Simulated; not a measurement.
The system is FeGe.

```
Ge Fe
1.0
     4.99760    0.00000    0.00000
    -2.49880    4.32805    0.00000
     0.00000    0.00000    4.11576
Ge Fe
3 3
Cartesian
  2.4988 1.4427 2.0579
  0.0000 2.8854 2.0579
  0.0000 0.0000 0.0000
  -1.2494 2.1640 0.0000
  1.2494 2.1640 0.0000
  2.4988 0.0000 0.0000
```

The cell is a database's computed one.

Base run:

| Property | Result |
| --- | --- |
| Program | unnamed code |
| Functional | r2SCAN |
| Potentials or basis | all-electron LAPW, scalar-relativistic |
| Cutoff | 280 eV (chosen from the basis error) |
| Basis error allowed | 0.002 eV/atom |
| k mesh | 6 × 6 × 7 |
| Occupations | fermi-dirac, width 0.05 eV |
| Spin | collinear spin, ferromagnetic start |
| Starting moments | [0.0, 0.0, 0.0, 3.0, 3.0, 3.0] μB |

Its results: pressure -0.8 GPa; net moment 6.63 μB per cell; site moments Ge -0.08, -0.13; Fe +2.39 μB.

Problem. The run is repeated on the same cell with these changes: functional from r2SCAN to PBEsol. What comes out?

Solution. Pressure -10.2 GPa; net moment 4.27 μB per cell; site moments Ge -0.05, -0.09; Fe +1.52 μB.

Wall-clock times with 6 atoms in the input: PBEsol band structure, 2.1 min; r2SCAN band structure, 2.7 min. They ran on 4 threads of Intel Xeon at 2.5 GHz (Skylake/Cascade Lake). Each time covers all that its run computed. The hosts were shared, and the program was a development build.
